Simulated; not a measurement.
**An input for MnO$_{2}$**

System: MnO$_{2}$, the coordinates of a database entry, unrelaxed (space group Pnma); the cell holds 12 atoms. Forces or pressure are large there, so the entry is far from the computed equilibrium and may be faulty or of a sample under other conditions. Source: COD entry 1514109; the sample's temperature and pressure aren't taken into account, and it need not be the stable phase.

These are results of a development build ahead of 0.2.0, DFT, r2SCAN, PAW, plane waves, scalar-relativistic, not measurements.

```yaml
crystal:
  lattice:
    - [9.264, 0.0, 0.0]
    - [0.0, 2.859, 0.0]
    - [0.0, 0.0, 4.513]
  atoms:
    - { symbol: Mn, position: [0.139, 0.25, 0.029], spin: 4.5 }
    - { symbol: Mn, position: [0.861, 0.75, 0.971], spin: 4.5 }
    - { symbol: Mn, position: [0.361, 0.75, 0.529], spin: 4.5 }
    - { symbol: Mn, position: [0.639, 0.25, 0.471], spin: 4.5 }
    - { symbol: O, position: [0.791, 0.25, 0.215] }
    - { symbol: O, position: [0.209, 0.75, 0.785] }
    - { symbol: O, position: [0.709, 0.75, 0.715] }
    - { symbol: O, position: [0.291, 0.25, 0.285] }
    - { symbol: O, position: [0.945, 0.25, 0.723] }
    - { symbol: O, position: [0.055, 0.75, 0.277] }
    - { symbol: O, position: [0.555, 0.75, 0.223] }
    - { symbol: O, position: [0.445, 0.25, 0.777] }
magnetization:
  spin_polarized: true
hamiltonian:
  xc: r2scan
  pseudopotentials: { kind: paw }
basis:
  ecutwfc: 500
kpoints:
  mp_grid: { grid: [2, 6, 4] }
scf:
  occupations: { method: fixed }
  lower_state_search: "off"
  max_iter: 100
output:
  forces: true
  stress: true
```

A semilocal functional without U tends to delocalise d and f electrons, and can give a metal where the real compound is an insulator. Gaps of semilocal functionals run low against measured ones. Only one magnetic start was run, with no search, so the state need not be the lowest.

Command:
```sh
dft run input.yaml --threads 2 --pin off --max-ram 5120MiB --backend cpu --events-out ev --progress --plain --runs-dir out
```

Machine: 2 threads of Arm Neoverse V2, on a shared host.

Does the program run this input?

No, it refuses it: inconsistent input (scf.occupations.method, magnetization): a σ = 0 step fill (method: fixed, or a smearing width below the step floor) with no hard lock on the total moment puts the same N_el/2 bands in each spin channel, which gives a total moment of zero, but the starting moments sum to +18.0000 μB; make the starting moments (crystal.atoms[].spin / magnetization.per_species / magnetization.initial_magnetization) sum to zero, or set magnetization.spin_locking.lock_magnetization: hard with an even integer magnetization.initial_magnetization, or use a smearing method with a finite width, such as fermi_dirac

What has to change?

The setting at fault is “fixed occupations”: with Fermi–Dirac smearing of 0.03 eV and the automatic number of bands the same cell converges in 16 iterations, ferromagnetic, site moments Mn1 2.56, Mn2 2.56, Mn3 2.56, Mn4 2.56 μB, total 12.00 μB per cell, a gap of 1.07 eV on the k-mesh. Changes that cure it: Fermi–Dirac smearing of 0.1 eV (16 iterations, free energy unchanged, zero-width estimate shifted by +0.1 meV/atom, forces change by up to 0.001 eV/Å).
